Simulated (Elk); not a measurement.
## TaRu: equation of state with LDA

The system is TaRu.

```
CELL_PARAMETERS angstrom
1.65412 -2.34161 0.00000
1.65412 2.34161 0.00000
0.00000 0.00000 4.16242
ATOMIC_POSITIONS crystal
Ta 0.50000 0.50000 0.50000
Ru 0.00000 0.00000 0.00000
```

The cell comes from a database or a generator and needn't be the stable form of this composition.

| Property | Result |
| --- | --- |
| Program | Elk 11.2.3 (patched build) |
| Task | equation of state |
| Functional | LDA |
| Potentials or basis | APW+lo converged |
| rgkmax | 10 |
| k mesh | 10 × 10 × 7 |
| Occupations | fermi-dirac, width 0.05 eV |
| Spin | no spin polarisation |
| Muffin-tin radii | Ru 2.26, Ta 2.44 bohr |
| gmaxvr | 20 |
| lmaxapw | 10 |
| lmaxo | 10 |
| nrmtscf | 1.5 |
| nxlo | 2 |
| lorbcnd | yes |
| nempty | 8 |
| epspot | 1e-06 |
| epsengy | 1e-05 |
| maxscl | 120 |
| tforce | yes |

The equilibrium volume is 15.23 Å³/atom, the bulk modulus at fixed shape and positions is 277 GPa and the pressure derivative of the bulk modulus is 4.4.

Energy against volume, from the lowest point:
| volume (Å³/atom) | energy (meV/atom) |
| --- | --- |
| 15.155 | 0.00 |
| 15.477 | 3.04 |
| 15.800 | 16.90 |
| 16.122 | 40.37 |
| 16.445 | 72.52 |
| 16.767 | 112.37 |
| 17.090 | 159.05 |

All runs of the series together: 18 min on 2 threads of AMD EPYC 7R13 Processor (Zen 3), on a shared host.

Caveat: the cell was scaled at fixed shape and fractional positions, which overstates the stiffness of a crystal with free parameters, most of all of layers and chains. The run has no spin-orbit coupling, so splittings on Ta are missing.
